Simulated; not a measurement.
# SnS2 (P6_3mc): further runs

Aim: see how the results for SnS2 move with the level of theory and the settings. Levels: RPBE, PBE. Tasks: single point.

Program: an electronic-structure code. These are calculated values, not measurements. Logs are shortened: lines on timing, memory, paths and dates and some standing lists are left out, and cuts for length are marked.

## Step 1: The crystal as given

It takes space group P6_3mc (No. 186, hexagonal). Conventional cell: a = 3.676 Å, b = 3.676 Å, c = 12.339 Å, α = 90.00°, β = 90.00°, γ = 120.00°. Sn (site symmetry 3m) has 6 S at 2.58 Å as nearest neighbours. Around S (site symmetry 3m) lie 3 Sn at 2.58 Å. S (site symmetry 3m) is surrounded by 3 Sn at 2.58 Å.

Measurements of this composition are mostly on another form, of space group No. 164.

## Step 2: Single point, RPBE

Contents of input.yaml:

```yaml
crystal:
  lattice:
    - [3.6758468805, 0.0, 0.0]
    - [-1.8379234402, 3.1833767789, 0.0]
    - [0.0, 0.0, 12.33894862]
  atoms:
    - { symbol: Sn, position: [0.6666666667, 0.3333333333, 0.12501007] }
    - { symbol: Sn, position: [0.3333333333, 0.6666666667, 0.62501007] }
    - { symbol: S, position: [0.0, 0.0, 0.50658781] }
    - { symbol: S, position: [0.0, 0.0, 0.00658781] }
    - { symbol: S, position: [0.3333333333, 0.6666666667, 0.24340412] }
    - { symbol: S, position: [0.6666666667, 0.3333333333, 0.74340412] }
hamiltonian:
  xc: rpbe
  pseudopotentials: { kind: paw }
kpoints:
  mp_grid: { grid: [8, 8, 3] }
scf:
  occupations: { method: gaussian, width: 0.05 }
output:
  forces: true
  stress: true
  eigenvalues: true
```

Potentials or basis: built-in PAW.

Run with:

```sh
> dft run input.yaml --threads 2 --pin off --max-ram 5632MiB --backend cpu --events-out ev --progress --plain --runs-dir out
```

Output:

```text
Warning: RAYON_NUM_THREADS=2 ignored (pool sized by the plan → 2); use --threads N
Engine: dft, aarch64-unknown-linux-gnu
Pseudopotentials: kind: paw
Pseudopotential: Sn, paw, valence charge 14, recommended cutoff 420 eV (normal), Sn.paw
Pseudopotential: S, paw, valence charge 6, recommended cutoff 420 eV (normal), S.paw
Functional definition: RPBE
  parameter kappa = 0.804
  parameter beta = 0.06672455060314922
  exchange = rpbe_x(kappa = kappa, mu = beta*pi^2/3)
  correlation = pbe_c(beta = beta)
Crystal: 6 atoms, lattice volume = 144.386 Å³
Basis set: ecut = 420 eV, 2837 PW (Γ), exchange–correlation on 50×50×180 points (8 copies of the dense FFT grid, shifted against one another)
Bands: 32, of which v1, the nominal top of the filled ones, is band 26 counted from 1 (25 counted from 0)
Symmetry: 12 space group operations
Space group: P63mc (ITA 186), of the structure as read, at distance tolerance 5.2e-5 Å
k-points: 20 of 192 (time reversal used)
Non-local potential: Sn, projectors of the file, l = 0: 2, l = 1: 2, l = 2: 2, l = 3: 2
Non-local potential: S, projectors of the file, l = 0: 2, l = 1: 2, l = 2: 2
PAW form: soft (Blöchl's): semilocal exchange-correlation on the pseudo side does not see the compensation charge
PAW frozen core: Sn, regenerated for the run's functional, and the local potential with it (the file was generated under x = pbe(κ = 0.804, μ = 0.2195149727645171), c = pbe(β = 0.06672455060314922))
PAW frozen core: S, regenerated for the run's functional, and the local potential with it (the file was generated under x = pbe(κ = 0.804, μ = 0.2195149727645171), c = pbe(β = 0.06672455060314922))
PAW one-centre angular grid: Sn, 590 points (default); XC on 64 Gauss nodes
PAW one-centre angular grid: S, 110 points (default); XC on 64 Gauss nodes
Initial density: superposition of atomic densities (neutral atoms: chi_scale 0, normalization atom), corrected by the library's trained network
Initial wavefunctions: pseudopotential atomic-orbital guess
Functional: x = rpbe, c = pbe(β = 0.06672455060314922)
SCF iter   1: F=—  HF=-15689.891454 eV  |F-HF|=—  |Δ(HF+E_count)|=         —  Δρ=3.19e-3  dr2=8.30e-3  ethr=1.77e-3  ⟨swp⟩=6.8  Hψ=2969  notcnv=0
preconditioner: auto → Resta (q_TF=auto, 2.301 Å⁻¹)  ε∞=3.0  [insulator: Δε(μ)=1.525 eV  Ē_g=15.628 eV  σ=0.050 eV  W_gap=1.00  n_scr=38 (ndim 8)  ℏωp=22.3 eV  f_vac=0.051  D(μ)=0.00/eV (n_scr^D=0)  ε∞_Penn≈3.0]
SCF iter   2: F=—  HF=-15689.891275 eV  |F-HF|=—  |Δ(HF+E_count)|=   1.78e-4  Δρ=1.58e-3  dr2=2.59e-3  ethr=1.60e-5  ⟨swp⟩=2.0  Hψ=1309  notcnv=0
SCF iter   3: F=—  HF=-15689.892094 eV  |F-HF|=—  |Δ(HF+E_count)|=   8.19e-4  Δρ=4.78e-4  dr2=2.35e-4  ethr=4.97e-6  ⟨swp⟩=2.5  Hψ=1046  notcnv=0
automatic band count: iteration 3 solves 31 bands in place of 32: the levels show a gap, and the empty bands left out lie too high to hold charge; the band table lists the bands solved (type scf.n_extra_bands for more)
SCF iter   4: F=—  HF=-15689.892134 eV  |F-HF|=—  |Δ(HF+E_count)|=   3.96e-5  Δρ=1.25e-4  dr2=2.90e-5  ethr=4.51e-7  ⟨swp⟩=2.0  Hψ=1046  notcnv=0
SCF iter   5: F=—  HF=-15689.892148 eV  |F-HF|=—  |Δ(HF+E_count)|=   1.45e-5  Δρ=3.28e-5  dr2=4.09e-6  ethr=5.59e-8  ⟨swp⟩=3.0  Hψ=1122  notcnv=0
SCF iter   6: F=—  HF=-15689.892154 eV  |F-HF|=—  |Δ(HF+E_count)|=   6.12e-6  Δρ=1.88e-5  dr2=5.34e-7  ethr=7.86e-9  ⟨swp⟩=2.3  Hψ=1034  notcnv=0
SCF iter   7: F=-15689.892155 eV  HF=-15689.892155 eV  |F-HF|=4.37e-8  |Δ(HF+E_count)|=   4.02e-7  Δρ=5.26e-6  dr2=5.38e-8  ethr=1.92e-10  ⟨swp⟩=9.4  Hψ=3064  notcnv=0
SCF 1 converged in 7 iterations: F = -15689.892155 eV  dr2 = 5.38e-8
SCF converged after 7 iterations
Free energy (F): -15689.892155 eV
Harris-Foulkes:  -15689.892155 eV  (|F-HF|=4.37e-8)
Internal energy: -15689.892155 eV  (E = F + TS)
E sigma→0 (E₀):  -15689.892155 eV
Fermi energy:    6.447124 eV
--- Per-component energies (eV) ---
  E_band       = -272.351029
  E_kinetic    = 800.662527
  E_local      = -3502.804004  (includes V_loc(G=0)·N_el)
  E_nonlocal   = 51.018821
  E_hartree    = 1832.087026
  E_xc         = -1151.427631
  E_vxc        = -535.674654  (∫ρ·V_xc dr)
  E_paw        = -10716.321916  (= ΣΔE_a)
  E_vpaw       = -749.735393  (= ΣTr[D̂ρ^β])
  E_aug_tail   = 0.000006  (compensation charges beyond the density's cutoff)
  E_ewald      = -3003.013266
  E_core_change = -0.093718  (= ΣΔE_core)
  E_smearing   = -0.000000  (= −TS)
  E_closure    = -0.000000  (closes the sum)
  Σ components = -15689.892155   (vs F -15689.892155, Δ=0.00e0)
--- Forces (eV/Å), atoms counted from 1 ---
  atom   1  Sn    -0.00000000    -0.00000000     0.00157333
  atom   2  Sn     0.00000000     0.00000000     0.00157333
  atom   3  S     -0.00000000    -0.00000000    -0.29140455
  atom   4  S      0.00000000     0.00000000    -0.29140455
  atom   5  S     -0.00000000    -0.00000000     0.28978484
  atom   6  S      0.00000000     0.00000000     0.28978484
  max |Σ_I F_I| component: 9.27e-5 eV/Å
--- Stress (GPa, compression-positive) ---
        3.957651       0.000000      -0.000000
        0.000000       3.957651       0.000000
        0.000000      -0.000000       4.195516
  P = ⅓ Tr σ = 4.0369 GPa (40.369 kbar)
--- Band table (eV; the first three rows and the last of 20) ---
  k-point 0: bands = ["-15.1464", "-15.1464", "-15.1464", "-15.1464", "-15.1100", "-15.1099", "-15.0836", "-15.0836", "-15.0836", "-15.0836", "-7.8241", "-7.7314", "-6.1053", "-5.9023", "0.5252", "1.2094", "4.2566", "5.0909", "5.0909", "5.1520", "5.1520", "5.4614", "5.4614", "5.5329", "5.5329", "5.6283", "7.8332", "8.7255", "9.5152", "9.5984", "11.0910"]
  k-point 1: bands = ["-15.1464", "-15.1464", "-15.1464", "-15.1464", "-15.1100", "-15.1099", "-15.0836", "-15.0836", "-15.0836", "-15.0836", "-7.8025", "-7.7562", "-6.0537", "-5.9524", "0.6728", "1.0092", "4.5830", "5.1042", "5.1042", "5.1344", "5.1344", "5.2463", "5.4816", "5.4816", "5.5169", "5.5169", "8.1209", "8.5503", "9.5350", "9.5764", "11.1093"]
  k-point 2: bands = ["-15.1557", "-15.1557", "-15.1381", "-15.1380", "-15.1035", "-15.1035", "-15.0890", "-15.0890", "-15.0828", "-15.0828", "-7.6547", "-7.5628", "-5.9811", "-5.7860", "0.5309", "1.0626", "3.9240", "4.1428", "4.4040", "4.6487", "4.7224", "4.9052", "4.9641", "5.5542", "5.6329", "5.6543", "8.5040", "8.8151", "10.2344", "10.2580", "11.0839"]
  k-point 19: bands = ["-15.1867", "-15.1866", "-15.1509", "-15.1509", "-15.0949", "-15.0949", "-15.0710", "-15.0710", "-15.0603", "-15.0603", "-5.6413", "-5.6277", "-5.3626", "-5.3498", "-1.1619", "-1.1581", "1.8517", "1.8876", "2.2011", "2.2617", "2.8389", "2.9445", "4.7768", "4.9384", "5.1897", "5.2440", "8.3971", "8.4012", "11.6767", "11.7878", "12.1050"]
```

It took 4 s on 2 threads of Arm Neoverse V2, shared host; peak memory 0.38 GiB.

What came out:

```
Free energy            : -15689.8922 eV
Pressure               : 4.0 GPa
Largest force          : 0.291 eV/Å
Band gap on the k mesh : 1.52 eV, indirect (least direct gap 1.73 eV)
```

Forces in eV/Å, atoms in the order of the input:
```
Sn   0.000  0.000  0.002
Sn   0.000  0.000  0.002
S    0.000  0.000 -0.291
S    0.000  0.000 -0.291
S    0.000  0.000  0.290
S    0.000  0.000  0.290
```

Caveat: odd divisions of the mesh miss points on the zone boundary, where band edges often lie, so the gap on the mesh can be too wide; spin-orbit coupling is left out, which moves the levels of the heavy elements; this functional lacks dispersion, which binds the layers, so the pressure and a relaxed spacing across them are unreliable; the PAW data sets come from PBE, with cores solved anew for the run's functional, which leaves a small shift of forces and pressure. A k mesh can miss the band edges.

## Step 3: Single point, PBE

Changes to input.yaml since step 2:

```diff
@@ -13,3 +13,3 @@
 hamiltonian:
-  xc: rpbe
+  xc: pbe
   pseudopotentials: { kind: paw }
```

Potentials or basis: built-in PAW.

Run with:

```sh
> dft run input.yaml --threads 2 --pin off --max-ram 5632MiB --backend cpu --events-out ev --progress --plain --runs-dir out
```

It took 3.7 s on 2 threads of Arm Neoverse V2, shared host; peak memory 0.38 GiB.

Results (log left out):

| Property | Result |
| --- | --- |
| Free energy | -15658.9113 eV |
| Pressure | 2.2 GPa |
| Largest force | 0.232 eV/Å |
| Band gap on the k mesh | 1.41 eV, indirect (least direct gap 1.64 eV) |

Forces on the atoms (eV/Å):
```
Sn   0.000  0.000  0.001
Sn   0.000  0.000  0.001
S    0.000  0.000 -0.232
S    0.000  0.000 -0.232
S    0.000  0.000  0.231
S    0.000  0.000  0.231
```

Stress tensor (GPa, compression positive):
```
2.09 0.00 0.00
0.00 2.09 0.00
0.00 0.00 2.41
```

Levels at points of the mesh, in eV from the valence-band top:
```
            k point  band 23  band 24  band 25  band 26  band 27  band 28  band 29  band 30
 (0.00, 0.00, 0.00)    -0.23    -0.15    -0.15    -0.06     2.00     2.95     3.71     3.80
(0.00, -0.50, 0.00)    -0.70    -0.42    -0.30    -0.22     1.41     1.70     4.61     4.88
```

Caveat: odd divisions of the mesh miss points on the zone boundary, where band edges often lie, so the gap on the mesh can be too wide; spin-orbit coupling is left out, which moves the levels of the heavy elements; this functional lacks dispersion, which binds the layers, so the pressure and a relaxed spacing across them are unreliable. A k mesh can miss the band edges.
